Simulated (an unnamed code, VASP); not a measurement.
One calculation of MgSe, two programs

The input INCAR:

```
SYSTEM = MgSe
ALGO = Normal
EDIFF = 1E-6
ENCUT = 520
GGA = PS
ISIF = 2
ISMEAR = 0
LASPH = .True.
LCHARG = .True.
LELF = .True.
LREAL = .False.
LVHAR = .True.
LWAVE = .False.
NBANDS = 11
NELM = 80
PREC = Accurate
SIGMA = 0.05
```

File KPOINTS:

```
k-points
0
Gamma
  8 8 8
  0 0 0
```

The input POSCAR:

```
MgSe
1.0
    0.0000000000      2.7255000000      2.7255000000
    2.7255000000      0.0000000000      2.7255000000
    2.7255000000      2.7255000000      0.0000000000
Mg Se
1 1
Direct
    0.0000000000      0.0000000000      0.0000000000
    0.4518436984      0.4518436984      0.5481563016
```

Input for the unnamed code:

```yaml
crystal:
  lattice:
    - [0.0, 2.7255, 2.7255]
    - [2.7255, 0.0, 2.7255]
    - [2.7255, 2.7255, 0.0]
  atoms:
    - { symbol: Mg, position: [0.0, 0.0, 0.0] }
    - { symbol: Se, position: [0.4518436984, 0.4518436984, 0.5481563016] }
basis:
  ecutwfc: 420
kpoints:
  mp_grid: { grid: [8, 8, 8] }
hamiltonian:
  xc: pbesol
scf:
  occupations: { method: gaussian, width: 0.05 }
output:
  forces: true
  stress: true
  eigenvalues: true
```

Change from the starting cell: all Se atoms moved +0.263 Å, as atom 2 towards its neighbour atom 1 (Mg) at 2.725 Å.

Alike in both runs: task single point; functional PBEsol; k mesh 8 × 8 × 8; occupations gaussian, width 0.05 eV; no spin polarisation.

|  | VASP | unnamed code |
| --- | --- | --- |
| version | VASP 6.6.1 | unnamed code |
| potentials or method | VASP PAW PBE potentials, release 64 (Mg, Se) | scalar-relativistic, plane waves, PAW |
| plane-wave cutoff (eV) | 520 | 420 |
| valence electrons in the cell | 8 | 26 |

|  | VASP | unnamed code | unnamed code less VASP |
| --- | --- | --- | --- |
| gap on the k mesh at the Fermi level (eV) | 1.79 | 1.80 | +0.013 |
| least direct gap on the mesh (eV) | 2.50 | 2.50 | -0.001 |
| pressure (GPa) | 1.8 | 1.8 | +0.04 |
| largest component of the traceless stress (GPa) | 4.64 | 4.61 | -0.026 |
| rms of the force components (eV/Å) | 0.523 | 0.520 | -0.0037 |

Atom by atom the forces differ by 0.004 eV/Å (rms over components). With one functional, cell and mesh, what is left measures potentials, basis and numerics. The two sets of potentials don't hold the same shells in valence.

Caveats: the PAW data sets were made with another functional, which shifts forces and pressure a little (VASP). A k mesh can miss the band edges.

Time and hardware:

- unnamed code: 2.6 s of wall time on 1 thread (processor not recorded), started by `dft run input.yaml --threads 1 --pin off --max-ram 1228MiB --backend cpu --events-out ev --progress --plain --runs-dir out`.

Each time is that of a single run on a host shared with other jobs, which can slow it. A run may also have computed things that aren't shown. The unnamed code was a development build.
